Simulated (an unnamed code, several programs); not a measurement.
Sc2Si2O7 (started from an entry of an open crystallographic database), relaxed with PBE in the unnamed code (plane waves, PAW): the symmetry is C2/m (No. 12, monoclinic); a = 6.552 Å, b = 8.578 Å, c = 4.734 Å, β = 102.9° in the conventional setting, 11.78 Å³ an atom. Around Sc lie 6 O at 2.10–2.21 Å; around Si lie 4 O at 1.62–1.65 Å; around O lie 2 Si at 1.62 Å; around O lie 1 Si at 1.65 Å and 2 Sc at 2.11 Å; around O lie 1 Si at 1.65 Å and 2 Sc at 2.10–2.21 Å. The cell was then scaled with its shape and fractional coordinates held, which makes it stiffer than a relaxed compression. No spin polarisation and no zero-point or thermal motion.

```
V (Å³/atom)  E (meV/atom)
     11.078         27.75
     11.785          0.00
     12.138          5.98
     12.492         22.69
```

Question: Pass a cubic E = c₀ + c₁u + c₂u² + c₃u³, with u = V − 11.873 Å³, through these points.

Answer: c₀ = 0.39, c₁ = +8.742, c₂ = 48.550, c₃ = -7.2175 (meV and Å³).

Question: Where is the minimum, and what bulk modulus follows?

Answer: dE/du = 0 at u = -0.088, so V₀ = 11.78 Å³. B = V₀ d²E/dV² = 11.78 × (2c₂ + 6c₃u) = 11.78 × 100.923 = 1189 meV/Å³, and 1 meV/Å³ is 0.16022 GPa: 191 GPa. A third-order Birch-Murnaghan fit to all five points gives 11.78 Å³ and 189 GPa.

Question: Predict the energy and the pressure at the withheld volume, 11.431 Å³.

Answer: With u = -0.442: E ≈ 6.63 meV and P = −dE/dV ≈ +6.15 GPa. The run gives 6.56 meV and, from its stress, +6.11 GPa.

Time and hardware: 5 of the runs behind this (PBE single point; inputs of 11 atoms) took 4.5 to 5.1 s of wall time each (median 5 s), on 2 threads of Arm Neoverse V1. Launch command: `dft run input.yaml --threads 2 --pin off --max-ram 3686MiB --backend cpu --events-out ev --progress --plain --runs-dir out`. The hosts were shared with other jobs. The unnamed code was a development build.
